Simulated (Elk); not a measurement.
Runs of Elk 11.2.3 (patched build) on YN. The structure is cubic, space group Fm-3m (No. 225). Conventional cell: a = 4.877 Å, b = 4.877 Å, c = 4.877 Å, α = 90.00°, β = 90.00°, γ = 90.00°. Y (site symmetry m-3m) is surrounded by 6 N at 2.44 Å. Around N (site symmetry m-3m) lie 6 Y at 2.44 Å. 

| task | level | potentials or basis | gmaxvr | lmaxapw | nxlo | lorbcnd | band path | rgkmax | gap on the mesh (eV) |
| --- | --- | --- | --- | --- | --- | --- | --- | --- | --- |
| band structure | LDA | APW+lo | 14 | 9 | - | - | G-X-W-K-G-L-U-W-L-K | 8 | (a) |
| band structure | PBE | APW+lo | 14 | 9 | - | - | G-X-W-K-G-L-U-W-L-K | 8 | 0.24 |
| band structure | PBEsol | APW+lo | 14 | 9 | - | - | G-X-W-K-G-L-U-W-L-K | 8 | 0.16 |
| single point | PBE | APW+lo converged | 20 | 10 | 2 | yes | - | 10 | 0.24 |

Alike in all rows: no spin polarisation; cell as given; k mesh 9 × 9 × 9; smearing fermi-dirac 0.05 eV.

Estimate the missing entries.

(a) 0.14.

Caveats: an odd mesh through Γ misses points on the zone boundary, where band edges often lie (some runs).

A k mesh can miss the band edges, and the runs leave out spin-orbit coupling on Y.

Not every run made on this cell is shown here.

Wall-clock times with 2 atoms in the input: LDA band structure, 10 s on 2 threads; PBE band structure, 11 s on 2 threads; PBEsol band structure, 11 s on 2 threads; PBE single point, 27 s on 4 threads. They ran on Arm Neoverse V1 or Arm Neoverse V2. The times give a sense of scale, and aren't a controlled comparison. The hosts were shared with other jobs, which can slow a run.
